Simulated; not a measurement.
**MoSe2: response to strain**

MoSe2 is deformed so: equal xx and yy strain of -3 %. What stress and forces result, by LAPW, PAW and all-electron datasets made for the crystal?

Method: DFT PBE, scalar-relativistic.

## Step 1: Starting point

It takes space group R3m (No. 160, trigonal). Conventional cell: a = 3.292 Å, b = 3.292 Å, c = 19.392 Å, α = 90.00°, β = 90.00°, γ = 120.00°. Around Mo (site symmetry 3m) lie 6 Se at 2.49 Å. Se (site symmetry 3m) is surrounded by 3 Mo at 2.49 Å.

Structure file:

```cif
data_structure
_symmetry_space_group_name_H-M 'R3m:H'
_symmetry_Int_Tables_number 160
_cell_length_a 3.2920
_cell_length_b 3.2920
_cell_length_c 19.3920
_cell_angle_alpha 90.000
_cell_angle_beta 90.000
_cell_angle_gamma 120.000
_cell_volume 182.00
loop_
_atom_site_label
_atom_site_type_symbol
_atom_site_symmetry_multiplicity
_atom_site_Wyckoff_symbol
_atom_site_fract_x
_atom_site_fract_y
_atom_site_fract_z
_atom_site_occupancy
Mo1 Mo 3 a 0.00000 0.00000 0.33330 1
Se1 Se 3 a 0.66667 0.33333 0.08297 1
Se2 Se 3 a 0.33333 0.66667 0.24997 1
```

The file gives the conventional cell by its symmetry; the runs use the cell typed in the input.

Atoms are numbered in the order of the input: Mo1, Se2, Se3.

## Step 2: After the deformation

Space group R3m before, R3m after.

## Step 3: All-electron LAPW

The input, input.yaml:

```yaml
crystal:
  lattice:
    - [1.5966209179, 0.9218095167, 6.464]
    - [-1.5966209179, 0.9218095167, 6.464]
    - [0.0, -1.8436190335, 6.464]
  atoms:
    - { symbol: Mo, position: [0.6667, 0.6667, 0.6667] }
    - { symbol: Se, position: [0.2503666667, 0.2503666667, 0.2503666667] }
    - { symbol: Se, position: [0.4167, 0.4167, 0.4167] }
kpoints:
  mp_grid: { grid: [13, 13, 13] }
  band_path:
    path:
      - [0.0, 0.0, 0.0]
      - [-0.5, -0.5, -0.5]
      - [-0.5, -0.1802244416, -0.8197755584]
      - [-0.1802244416, 0.1802244416, -0.5]
      - [0.0, 0.0, -0.5]
      - [0.0, 0.0, 0.0]
      - [0.0, 0.3401122208, -0.3401122208]
      - [-0.3401122208, 0.0, -0.6598877792]
      - [-0.5, 0.0, -0.5]
    npoints: 5
scf:
  occupations: { method: fermi_dirac, width: 0.08 }
hamiltonian:
  xc: pbe
  pseudopotentials: { kind: all_electron, lapw: { basis_error: 0.001 } }
output:
  forces: true
  stress: true
  eigenvalues: true
```

Run with:

```sh
> dft run input.yaml --threads 1 --pin off --max-ram 4096MiB --backend cpu --events-out ev --progress --plain --runs-dir out
```

The program printed:

```text
LAPW: plane waves up to 8.990 Å⁻¹, error target 1.0e-3 eV per atom; small_component_spin mean_spin; Se in spheres of 1.211 Å, 24 of its electrons in bands, Dirac shells []; Mo in spheres of 1.236 Å, 32 of its electrons in bands, Dirac shells []
Engine: dft
Pseudopotentials: kind: all_electron
Pseudopotential: Mo, LAPW, valence charge 32, Koelling and Harmon's equation, gaussian nucleus
Pseudopotential: Se, LAPW, valence charge 24, Koelling and Harmon's equation, gaussian nucleus
Functional definition: PBE
  parameter kappa = 0.804
  parameter beta = 0.06672455060314922
  exchange = pbe_x(kappa = kappa, mu = beta*pi^2/3)
  correlation = pbe_c(beta = beta)
Crystal: 3 atoms, lattice volume = 57.082 Å³
Basis set: ecut = 307.95359905881827 eV, 721 PW (Γ), FFT grids on a1−a3, a2−a3, a3, exchange–correlation at level 2
Bands: 48, of which v1, the nominal top of the filled ones, is band 40 counted from 1 (39 counted from 0)
Symmetry: 6 space group operations
Space group: R3m (ITA 160), of the structure as read, at distance tolerance 3.9e-5 Å
k-points: 231 of 2197 (time reversal used)
Non-local potential: Mo, projectors of the file, none
Non-local potential: Se, projectors of the file, none
Initial density: superposition of atomic densities (chi_scale 0.1, normalization cell, long waves kept (reshape's long-wave potential 0.19 eV rms))
Initial wavefunctions: plane waves of lowest kinetic energy (no species holds an atomic orbital)
Functional: x = pbe(κ = 0.804, μ = 0.2195149727645171), c = pbe(β = 0.06672455060314922)
iter 1 solved again at ethr=2.10e-3 eV; its pass at ethr=1.00e-1 eV (dr2=1.68e0 eV) is discarded
SCF iter   1: F=—  HF=-242431.645039 eV  |F-HF|=—  |Δ(HF+E_count)|=         —  Δρ=5.01e-2  dr2=1.68e0  ethr=2.10e-3  ⟨swp⟩=2.0  Hψ=70014  notcnv=0
preconditioner: auto → Resta (q_TF=auto, 2.886 Å⁻¹)  ε∞=4.3  [insulator: Δε(μ)=0.966 eV  Ē_g=11.548 eV  σ=0.080 eV  W_gap=0.99  n_scr=28 (ndim 8)  ℏωp=20.9 eV  f_vac=0.138  D(μ)=0.00/eV (n_scr^D=0)  ε∞_Penn≈4.3]
SCF iter   2: F=—  HF=-242431.190067 eV  |F-HF|=—  |Δ(HF+E_count)|=   4.55e-1  Δρ=2.52e-2  dr2=1.87e0  ethr=2.10e-3  ⟨swp⟩=2.2  Hψ=34475  notcnv=0
SCF iter   3: F=—  HF=-242430.931720 eV  |F-HF|=—  |Δ(HF+E_count)|=   2.58e-1  Δρ=1.70e-2  dr2=2.51e-1  ethr=2.10e-3  ⟨swp⟩=2.1  Hψ=30956  notcnv=0
iter 4 solved again at ethr=1.48e-5 eV; its pass at ethr=3.14e-4 eV (dr2=1.18e-2 eV) is discarded
SCF iter   4: F=—  HF=-242430.866799 eV  |F-HF|=—  |Δ(HF+E_count)|=         —  Δρ=3.51e-3  dr2=1.19e-2  ethr=1.48e-5  ⟨swp⟩=2.0  Hψ=57186  notcnv=0
the basis was enlarged: its passes take 271.4 KiB over the memory plan, 1 of 1 planned eigensolver slots
SCF iter   5: F=—  HF=-242430.868165 eV  |F-HF|=—  |Δ(HF+E_count)|=   1.37e-3  Δρ=1.54e-3  dr2=2.37e-3  ethr=1.48e-5  ⟨swp⟩=2.0  Hψ=32813  notcnv=0
SCF iter   6: F=—  HF=-242430.867927 eV  |F-HF|=—  |Δ(HF+E_count)|=   2.38e-4  Δρ=5.18e-4  dr2=2.17e-4  ethr=2.96e-6  ⟨swp⟩=2.0  Hψ=32816  notcnv=0
SCF iter   7: F=—  HF=-242430.868138 eV  |F-HF|=—  |Δ(HF+E_count)|=   2.11e-4  Δρ=2.19e-4  dr2=8.14e-5  ethr=2.72e-7  ⟨swp⟩=3.0  Hψ=34012  notcnv=0
SCF iter   8: F=—  HF=-242430.868151 eV  |F-HF|=—  |Δ(HF+E_count)|=   1.31e-5  Δρ=7.45e-5  dr2=4.69e-6  ethr=1.02e-7  ⟨swp⟩=2.9  Hψ=33145  notcnv=0
SCF iter   9: F=—  HF=-242430.868158 eV  |F-HF|=—  |Δ(HF+E_count)|=   7.06e-6  Δρ=2.58e-5  dr2=7.20e-7  ethr=5.87e-9  ⟨swp⟩=3.0  Hψ=34451  notcnv=0
SCF iter  10: F=—  HF=-242430.868158 eV  |F-HF|=—  |Δ(HF+E_count)|=   2.71e-7  Δρ=8.39e-6  dr2=1.14e-7  ethr=9.00e-10  ⟨swp⟩=3.0  Hψ=33863  notcnv=0
SCF iter  11: F=-242430.868158 eV  HF=-242430.868158 eV  |F-HF|=1.66e-8  |Δ(HF+E_count)|=   2.21e-9  Δρ=4.34e-6  dr2=1.99e-8  ethr=1.42e-10  ⟨swp⟩=3.0  Hψ=33784  notcnv=0
SCF 1 converged in 11 iterations: F = -242430.868158 eV  dr2 = 1.99e-8
NSCF: frozen V_eff on 41 k-points
SCF converged after 11 iterations
Free energy (F): -242430.868158 eV
Harris-Foulkes:  -242430.868158 eV  (|F-HF|=1.66e-8)
Internal energy: -242430.868112 eV  (E = F + TS)
E sigma→0 (E₀):  -242430.868135 eV
Entropy (-TS):   -0.000047 eV (-0.016 meV/atom)
Fermi energy:    15.042933 eV
--- Per-component energies (eV) ---
  E_band       = -8203.133755
  E_kinetic    = 249582.639611
  E_xc         = -8167.195004
  E_electrostatic = -483846.312719  (all electrons and nuclei)
  E_smearing   = -0.000047  (= −TS)
  E_closure    = 0.000000  (closes the sum)
  E_atoms      = -242411.267239  (free atoms, spherical and without spin; not in F)
  Σ components = -242430.868158   (vs F -242430.868158, Δ=0.00e0)
  Basis errors (estimates in eV, not in F): energy 4.3e-4 per atom: plane waves 3.9e-4 (2.2e-4 summed), levels above the bands 1.0e-51, relativity 5.0e-8, radial functions 4.3e-5, core shells 6.4e-10; eigenvalues (radial functions only) 1.1e-6; not estimated: angular momenta, meshes, grids; target (lapw.basis_error) 1.0e-3; muffin-tin radii Se 1.211 Å, Mo 1.236 Å
--- Forces (eV/Å), atoms counted from 1 ---
  atom   1  Mo     0.00000000    -0.00000000     0.12790443
  atom   2  Se     0.00000000     0.00000000    -1.88016406
  atom   3  Se     0.00000000    -0.00000000     1.75227057
  max |Σ_I F_I| component: 1.10e-5 eV/Å
--- Stress (GPa, compression-positive) ---
       16.686377       0.000000       0.000000
        0.000000      16.686377      -0.000000
        0.000000      -0.000000      19.061359
  P = ⅓ Tr σ = 17.4780 GPa (174.780 kbar)
--- Band table (eV; the first three rows and the last of 231) ---
  k-point 0: bands = ["-458.4693", "-361.1945", "-361.1629", "-361.1629", "-203.0633", "-203.0633", "-203.0603", "-203.0365", "-203.0365", "-193.5071", "-193.5061", "-132.9946", "-132.9946", "-132.9938", "-132.9938", "-132.9383", "-132.9363", "-46.4660", "-33.2292", "-33.2292", "-33.2280", "-33.2280", "-33.1890", "-33.1890", "-33.1866", "-33.1866", "-33.1732", "-33.1691", "-20.7231", "-20.4341", "-20.4341", "-0.7246", "0.8126", "7.7468", "11.8167", "11.8167", "12.9574", "12.9574", "13.3348", "13.5838", "17.4027", "17.4027", "17.8953", "17.8953", "20.4403", "22.7634", "23.1632", "25.5980"]
  k-point 1: bands = ["-458.4693", "-361.1945", "-361.1629", "-361.1629", "-203.0633", "-203.0633", "-203.0603", "-203.0365", "-203.0365", "-193.5071", "-193.5061", "-132.9946", "-132.9946", "-132.9939", "-132.9938", "-132.9383", "-132.9363", "-46.4639", "-33.2291", "-33.2288", "-33.2280", "-33.2276", "-33.1890", "-33.1890", "-33.1868", "-33.1867", "-33.1730", "-33.1689", "-20.7179", "-20.4565", "-20.4390", "-0.6278", "0.8542", "7.8623", "11.5930", "11.9152", "12.4752", "12.8019", "13.3461", "13.8831", "17.1924", "17.4052", "17.5410", "17.7523", "20.9570", "22.8569", "23.6868", "25.3807"]
  k-point 2: bands = ["-458.4693", "-361.1945", "-361.1629", "-361.1629", "-203.0633", "-203.0633", "-203.0603", "-203.0365", "-203.0365", "-193.5071", "-193.5061", "-132.9946", "-132.9946", "-132.9939", "-132.9939", "-132.9383", "-132.9363", "-46.4581", "-33.2290", "-33.2280", "-33.2278", "-33.2266", "-33.1892", "-33.1892", "-33.1872", "-33.1868", "-33.1725", "-33.1683", "-20.7036", "-20.5183", "-20.4528", "-0.3478", "0.9745", "8.1769", "11.0369", "11.7183", "12.1955", "12.4241", "13.3523", "13.8955", "16.5351", "17.0936", "17.3852", "17.8743", "21.8108", "23.2090", "24.0649", "25.0480"]
  k-point 230: bands = ["-458.4693", "-361.1945", "-361.1629", "-361.1629", "-203.0633", "-203.0633", "-203.0603", "-203.0365", "-203.0365", "-193.5071", "-193.5061", "-132.9946", "-132.9946", "-132.9939", "-132.9938", "-132.9383", "-132.9363", "-46.4639", "-33.2291", "-33.2288", "-33.2280", "-33.2276", "-33.1891", "-33.1891", "-33.1867", "-33.1866", "-33.1728", "-33.1691", "-20.7180", "-20.4565", "-20.4390", "-0.3993", "0.4918", "8.8447", "11.0003", "11.5788", "11.9014", "12.8261", "13.0020", "14.4801", "17.2299", "17.4913", "17.5738", "17.6910", "21.2002", "24.0508", "24.4386", "24.8769"]
```

Wall time 7.1 min (1 thread of Arm Neoverse V1, shared host); peak memory 1.2 GiB.

Result: pressure 17.48 GPa; gap 1.00 eV, indirect from T to Γ–S0; largest force 1.880 eV/Å.

## Step 4: PAW on the default files

The input, input.yaml:

```yaml
crystal:
  lattice:
    - [1.5966209179, 0.9218095167, 6.464]
    - [-1.5966209179, 0.9218095167, 6.464]
    - [0.0, -1.8436190335, 6.464]
  atoms:
    - { symbol: Mo, position: [0.6667, 0.6667, 0.6667] }
    - { symbol: Se, position: [0.2503666667, 0.2503666667, 0.2503666667] }
    - { symbol: Se, position: [0.4167, 0.4167, 0.4167] }
kpoints:
  mp_grid: { grid: [13, 13, 13] }
scf:
  occupations: { method: fermi_dirac, width: 0.08 }
hamiltonian:
  xc: pbe
  pseudopotentials: { kind: paw }
output:
  forces: true
  stress: true
  eigenvalues: true
  efg: { contact_densities: true }
```

Run with:

```sh
> dft run input.yaml --threads 1 --pin off --max-ram 4096MiB --backend cpu --events-out ev --progress --plain --runs-dir out
```

The program printed (excerpt; [...] marks lines left out):

```text
[...]
Mo: output.efg is read without spin–orbit coupling, which moves field gradients at and beside such atoms by some per cent and up to a factor of two; PAW files take it under magnetization.noncollinear and magnetization.spin_orbit
[...]
Pseudopotentials: kind: paw
Pseudopotential: Mo, paw, valence charge 14, recommended cutoff 420 eV (normal)
Pseudopotential: Se, paw, valence charge 16, recommended cutoff 420 eV (normal)
Functional definition: PBE
[...]
Crystal: 3 atoms, lattice volume = 57.082 Å³
Basis set: ecut = 420 eV, 1155 PW (Γ), FFT grids on a1−a3, a2−a3, a3, exchange–correlation on 48×48×90 points (8 copies of the dense FFT grid, shifted against one another)
Bands: 28, of which v1, the nominal top of the filled ones, is band 23 counted from 1 (22 counted from 0)
Symmetry: 6 space group operations
[...]
  atom   1  Mo    -0.00000000    -0.00000000     0.12769834
  atom   2  Se     0.00000000     0.00000000    -1.88014355
  atom   3  Se    -0.00000000    -0.00000000     1.75232712
[...]
--- Stress (GPa, compression-positive) ---
       16.677774       0.000000       0.000000
        0.000000      16.677774      -0.000000
        0.000000      -0.000000      19.057595
  P = ⅓ Tr σ = 17.4710 GPa (174.710 kbar)
--- PAW observables at the nuclei: V_zz in 10²¹ V/m², potentials from the cell's mean, atoms counted from 1 ---
  atom   1  Mo V_zz =    -7.395257   η = 0.0000   by run symmetry: allowed
            electrostatic potential = -6354.156958 V   contact ρ = 595252.332500 e/Å³
  atom   2  Se V_zz =   -11.602857   η = 0.0000   by run symmetry: allowed
            electrostatic potential = -4715.280911 V   contact ρ = 262886.568329 e/Å³
  atom   3  Se V_zz =   -11.749830   η = 0.0000   by run symmetry: allowed
            electrostatic potential = -4715.275982 V   contact ρ = 262886.595398 e/Å³
--- Band table (eV; the first three rows and the last of 231) ---
[...]
```

Wall time 33 s (1 thread of Arm Neoverse V1, shared host); peak memory 0.56 GiB.

Result: pressure 17.47 GPa; gap on the k mesh 1.02 eV (an odd mesh misses the zone boundary); largest force 1.880 eV/Å; Vzz Mo1 -7.40 (η = 0.00), Se2 -11.60 (η = 0.00), Se3 -11.75 (η = 0.00) (10²¹ V/m²).

## Step 5: All-electron PAW on datasets made for the crystal

input.yaml: that of step 4 with these lines changed.

```diff
@@ -15,3 +15,3 @@
   xc: pbe
-  pseudopotentials: { kind: paw }
+  pseudopotentials: { kind: all_electron, datasets: crystal }
 output:
```

Run with:

```sh
> dft run input.yaml --threads 1 --pin off --max-ram 4096MiB --backend cpu --events-out ev --progress --plain --runs-dir out
```

The program printed (excerpt; [...] marks lines left out):

```text
[...]
band count auto-derived: 15 (N_el = 18.0; filled up to band 9; 13 by the electrons, moments and atoms)
Mo: output.efg is read without spin–orbit coupling, which moves field gradients at and beside such atoms by some per cent and up to a factor of two; PAW files take it under magnetization.noncollinear and magnetization.spin_orbit
[...]
Pseudopotentials: kind: all_electron
Pseudopotential: Mo, paw, valence charge 14, recommended cutoff 300 eV (normal), Koelling and Harmon's equation, gaussian nucleus
Pseudopotential: Se, paw, valence charge 16, recommended cutoff 300 eV (normal), Koelling and Harmon's equation, gaussian nucleus
Functional definition: PBE
[...]
Crystal: 3 atoms, lattice volume = 57.082 Å³
Basis set: ecut = 300 eV, 697 PW (Γ), FFT grids on a1−a3, a2−a3, a3, exchange–correlation on 48×48×90 points (8 copies of the dense FFT grid, shifted against one another)
[...]
       16.684293       0.000000       0.000000
        0.000000      16.684293      -0.000000
        0.000000      -0.000000      19.061002
  P = ⅓ Tr σ = 17.4765 GPa (174.765 kbar)
  It holds what live shells' own plane waves past their cutoff add
--- PAW observables at the nuclei: V_zz in 10²¹ V/m², potentials from the cell's mean, atoms counted from 1 ---
  atom   1  Mo V_zz =    -7.415704   η = 0.0000   by run symmetry: allowed
            electrostatic potential = -6354.208727 V   contact ρ = 595306.432020 e/Å³
  atom   2  Se V_zz =   -11.745217   η = 0.0000   by run symmetry: allowed
            electrostatic potential = -4715.216572 V   contact ρ = 262956.994579 e/Å³
  atom   3  Se V_zz =   -11.894355   η = 0.0000   by run symmetry: allowed
            electrostatic potential = -4715.215072 V   contact ρ = 262957.023627 e/Å³
--- Band table (eV; the first three rows and the last of 231) ---
  k-point 0: bands = ["-0.7246", "0.8127", "7.7469", "11.8166", "11.8166", "12.9575", "12.9575", "13.3349", "13.5838", "17.4028", "17.4028", "17.8954", "17.8954"]
[...]
```

Wall time 78 s (1 thread of Arm Neoverse V1, shared host); peak memory 1.2 GiB.

In short: pressure 17.48 GPa; gap on the k mesh 1.02 eV (an odd mesh misses the zone boundary); largest force 1.881 eV/Å; Vzz Mo1 -7.42 (η = 0.00), Se2 -11.75 (η = 0.00), Se3 -11.89 (η = 0.00) (10²¹ V/m²).

## Step 6: Stress and forces compared

Stress (GPa, compression positive):

```
          method     xx     yy     zz    yz    xz    xy
            LAPW  16.69  16.69  19.06  0.00  0.00  0.00
             PAW  16.68  16.68  19.06  0.00  0.00  0.00
crystal datasets  16.68  16.68  19.06  0.00  0.00  0.00
```

Forces (eV/Å):

```
atom  LAPW x  LAPW y  LAPW z  PAW x  PAW y   PAW z  crystal datasets x  crystal datasets y  crystal datasets z
 Mo1   0.000   0.000   0.128  0.000  0.000   0.128               0.000               0.000               0.128
 Se2   0.000   0.000  -1.880  0.000  0.000  -1.880               0.000               0.000              -1.881
 Se3   0.000   0.000   1.752  0.000  0.000   1.752               0.000               0.000               1.753
```

| method | pressure (GPa) | gap on the k mesh (eV) | largest force (eV/Å) | Vzz Mo1 (10²¹ V/m²) | Vzz Se2 (10²¹ V/m²) | Vzz Se3 (10²¹ V/m²) | SCF cycles, all passes |
| --- | --- | --- | --- | --- | --- | --- | --- |
| LAPW | 17.48 | 1.02 | 1.880 | – | – | – | 11 |
| PAW | 17.47 | 1.02 | 1.880 | -7.40 | -11.60 | -11.75 | 7 |
| crystal datasets | 17.48 | 1.02 | 1.881 | -7.42 | -11.75 | -11.89 | 11 |

## Step 7: What came out

```
                                 quantity                                              value
                                 pressure  LAPW 17.48, PAW 17.47, crystal datasets 17.48 GPa
largest shear or deviatoric stress (LAPW)                                           1.58 GPa
```

In words: The largest part of the stress beyond the pressure is 1.58 GPa in size, in the zz component; the atoms are carried along and not relaxed. No run of the undeformed cell stands beside it, so the pressure holds what the given cell had before the change. PAW: stress within 0.01 GPa of LAPW, forces within 1 meV/Å. Crystal datasets: stress within 0.01 GPa of LAPW, forces within 1 meV/Å.
